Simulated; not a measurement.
Crystal: TiTe2.

```
Te Ti
1.0
     3.77700    0.00000    0.00000
    -1.88850    3.27098    0.00000
     0.00000    0.00000    6.49800
Te Ti
2 1
Direct
  0.33333 0.66667 0.73720
  0.66667 0.33333 0.26280
  0.00000 0.00000 0.00000
```

```yaml
Program: an electronic-structure code
Task: relaxation of cell and atoms
Functional: revPBE
Potentials_or_basis: built-in PAW
Cutoff: "420 eV (not typed: the program's choice for these potentials)"
k_mesh: 8 × 8 × 4
Occupations: fermi-dirac, width 0.05 eV
Spin: no spin polarisation
```

At the start: volume 26.76 Å³/atom.

Problem. How do energy, volume and symmetry change on relaxing?

Solution. It ends after 26 steps and the volume is 40.80 Å³/atom (+52.5 %); space group P-3m1 (No. 164, to 0.05 Å).

Step by step:
| step | energy change (eV) | largest force (eV/Å) | volume (Å³) |
| --- | --- | --- | --- |
| 1 | 0.0000 | 0.0714 | 80.28 |
| 2 | -0.0379 | 0.1083 | 88.99 |
| 3 | -0.0503 | 0.0908 | 88.59 |
| 4 | -0.0581 | 0.0222 | 89.22 |
| 5 | -0.0676 | 0.0188 | 91.72 |
| 6 | -0.0687 | 0.0064 | 93.04 |
| 7 | -0.0688 | 0.0018 | 93.37 |
| 8 | -0.0784 | 0.0017 | 93.37 |
| 9 | -0.0868 | 0.0012 | 96.15 |
| 10 | -0.0953 | 0.0257 | 100.08 |
| 11 | -0.0995 | 0.0054 | 103.90 |
| 12 | -0.0990 | 0.0083 | 105.74 |
| 13 | -0.0995 | 0.0019 | 104.77 |
| 14 | -0.1041 | 0.0022 | 104.77 |
| 15 | -0.1062 | 0.0236 | 106.64 |
| 16 | -0.1083 | 0.0782 | 110.60 |
| 17 | -0.1096 | 0.0378 | 114.42 |
| 18 | -0.1097 | 0.0195 | 114.20 |
| 19 | -0.1097 | 0.0004 | 114.47 |
| 20 | -0.1115 | 0.0003 | 114.47 |
| 21 | -0.1118 | 0.0022 | 116.18 |
| 22 | -0.1120 | 0.0225 | 120.11 |
| 23 | -0.1118 | 0.0143 | 122.34 |
| 24 | -0.1119 | 0.0071 | 122.18 |
| 25 | -0.1118 | 0.0001 | 122.40 |
| 26 | -0.1128 | 0.0002 | 122.40 |

Final structure:
```
CELL_PARAMETERS angstrom
3.79448 0.00000 0.00000
-1.89724 3.28612 0.00000
0.00000 0.00000 9.81639
ATOMIC_POSITIONS crystal
Te 0.33333 0.66667 0.82247
Te 0.66667 0.33333 0.17753
Ti 0.00000 0.00000 0.00000
```

Caveat: the volume moved by over 15 %; the plane-wave basis is chosen anew once the cell has moved, so the energies of steps on either side of that aren't comparable; this functional lacks dispersion, which binds the layers, so the pressure and a relaxed spacing across them are unreliable, and here the layers came unbound; the PAW data sets come from PBE, with cores solved anew for the run's functional, which leaves a small shift of forces and pressure.

Run time: the revPBE cell relaxation behind this (3 atoms in its input) took 51 s on 2 threads of Intel Xeon Platinum 8488C (Sapphire Rapids), with a peak memory of 0.52 GiB. Command: `dft run input.yaml --threads 2 --pin off --max-ram 5632MiB --backend cpu --events-out ev --progress --plain --runs-dir out`. The host was shared with other jobs. The program was a development build.
